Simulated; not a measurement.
## NaTeH₆O₆F: field gradients at two levels of theory

Cell: a Materials Project structure (computed, not necessarily an observed phase), taken as it stands.

```cif
data_NaTeH6O6F
_symmetry_space_group_name_H-M 'R3:H'
_symmetry_Int_Tables_number 146
_cell_length_a 6.1034
_cell_length_b 6.1034
_cell_length_c 13.4756
_cell_angle_alpha 90.000
_cell_angle_beta 90.000
_cell_angle_gamma 120.000
loop_
_atom_site_label
_atom_site_type_symbol
_atom_site_symmetry_multiplicity
_atom_site_Wyckoff_symbol
_atom_site_fract_x
_atom_site_fract_y
_atom_site_fract_z
Na Na 3 a 0.0000 0.0000 0.6238
Te Te 3 a 0.0000 0.0000 0.9972
H3 H 9 b 0.4591 0.4795 0.5244
H6 H 9 b 0.7803 0.7415 0.4209
O9 O 9 b 0.3503 0.4085 0.5849
O12 O 9 b 0.6165 0.5702 0.4125
F F 3 a 0.0000 0.0000 0.4439
```

One atom of each set is listed; the run and its k-mesh use a cell of 15 atoms with edges of 5.71, 5.71, 5.71 Å.

First run. Computed with an electronic-structure code: DFT, PBE, plane waves and PAW, scalar-relativistic, 420 eV cutoff, Γ-centred 4×4×4 k-points, Fermi–Dirac smearing 0.02 eV.

```json
{"site": "Na", "V_zz (10²¹ V/m²)": "0.15", "η": "0.00"}
{"site": "Te", "V_zz (10²¹ V/m²)": "-2.89", "η": "0.00"}
{"site": "H3", "V_zz (10²¹ V/m²)": "2.91", "η": "0.13"}
{"site": "H6", "V_zz (10²¹ V/m²)": "2.12", "η": "0.15"}
{"site": "O9", "V_zz (10²¹ V/m²)": "-12.65", "η": "0.91"}
{"site": "O12", "V_zz (10²¹ V/m²)": "-11.76", "η": "0.93"}
{"site": "F", "V_zz (10²¹ V/m²)": "-4.97", "η": "0.00"}
```

Second run. The same atoms and settings, except that spin–orbit coupling is included (fully relativistic PAW files).

**Question.** Given the first result, estimate the second.

**Answer.** 

```
site    V_zz     η  change of V_zz
  Na    0.15  0.00            0.00
  Te   -2.91  0.00           -0.02
  H3    2.91  0.13            0.00
  H6    2.12  0.15            0.00
  O9  -12.67  0.91           -0.02
 O12  -11.78  0.93           -0.02
   F   -4.97  0.00            0.00
```

No V_zz moves by more than 0.03. In per cent, |V_zz| changes by +1 on Te, 0 on H, 0 on O, 0 on F (all sites that start above 0.5).

Of two timed runs behind this (inputs of 15 atoms), the shorter took 20 s of wall time and the longer 2.1 min, on one thread of Arm Neoverse V1. Launch command: `dft run input.yaml --threads 1 --pin off --max-ram 2560MiB --backend cpu --events-out ev --progress --plain --runs-dir out`. The hosts were shared with other jobs. The program was a development build.
